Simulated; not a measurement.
**CaAl8Cu4 — coordination and 27Al quadrupole coupling**

Cell: a Materials Project structure (computed, not necessarily an observed phase), atoms as given.

Space group I4/mmm (No. 139); a = 8.7658, c = 5.0988 Å.

```csv
site,Wyckoff,site symmetry,x,y,z
Ca,2a,4/mmm,0.0000,0.0000,0.0000
Al2,8i,m2m.,0.3484,0.0000,0.0000
Al6,8j,m2m.,0.2790,0.5000,0.0000
Cu,8f,..2/m,0.2500,0.2500,0.2500
```

One atom of each set is listed; the run and its k-mesh use a cell of 13 atoms with edges of 6.70, 6.70, 6.70 Å.

Level of theory: DFT, PBE, plane waves and PAW, scalar-relativistic, 420 eV cutoff, Γ-centred 7×7×7 k-points, Fermi–Dirac smearing 0.05 eV.

Q(27Al) = 146.6 mb.

**Question.** Order the Al environments from the weakest to the strongest quadrupole coupling.
A. Al6: 4 Cu at 2.55 Å, 6 Al at 2.74–2.78 Å, 2 Ca at 3.20 Å
B. Al2: 9 Al at 2.66–3.17 Å, 4 Cu at 2.68 Å, 1 Ca at 3.05 Å

**Answer.** B (4.58 MHz, η = 0.53), A (5.49 MHz, η = 0.12).

With no gap above 0.1 eV, as in a metal, the gradients converge slowly in k; expect changes of a tenth or more on a denser mesh.

The run behind this (13 atoms in its input) took 20 s (wall time) on one thread of AMD EPYC 9R45 (Zen 5). The command was `dft run input.yaml --threads 1 --pin off --max-ram 2560MiB --backend cpu --events-out ev --progress --plain --runs-dir out`. The host was shared with other jobs. The program was a development build.
